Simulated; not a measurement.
# How ZnS relaxes around defects on Zn sites

Host: ZnS (space group P6_3mc), a cell from the COD. Each run holds one defect in a supercell and relaxes the ions at the host's lattice; DFT with the program (plane waves and PAW, scalar-relativistic, PBE). Charged cells have a uniform background.

Problem. Rank the defects by the mean distance from the defect's site or atom to its neighbours, shortest first (in the host it is 2.34 Å).
A. Mg for Zn, cell charge 0
B. Ag for Zn, cell charge -1
C. Y for Zn, cell charge +1
D. Sb for Zn, cell charge +1
E. Cu for Zn, cell charge -1

Solution. E (2.31 Å), A (2.41 Å), B (2.46 Å), C (2.57 Å), D (2.60 Å).

The neighbours move outwards for Mg for Zn, Y for Zn (+1), Ag for Zn (-1) and Sb for Zn (+1). They move inwards for Cu for Zn (-1). The widest shell is that of Sb for Zn (+1) (+11.0 %), the tightest that of Cu for Zn (-1) (-1.4 %). Over the substituted atoms the rank correlation of the mean distance with the covalent radius of the new atom is 0.40; the charge of the cells differs too.

The perfect cells hold 24 to 48 atoms, so the defects feel their images, and rows with different cells compare less closely. The atoms started on their sites, so minima off the site may be missed. Runs in which the defect rebuilt its surroundings (a neighbour moved by more than 0.75 Å, or the shell split) are left out, so the table shows the tamer cases.

Time and hardware: 5 timed runs behind this (inputs of 24 to 48 atoms) took 3.4 to 8 min of wall time each (median 5.6 min), on 1 to 4 threads of Arm Neoverse V1 or Arm Neoverse V2. Launch command of the longest: `dft run input.yaml --threads 1 --pin off --max-ram 3072MiB --backend cpu --events-out ev --progress --plain --runs-dir out`. The machines were shared with other jobs. The program was a development build.
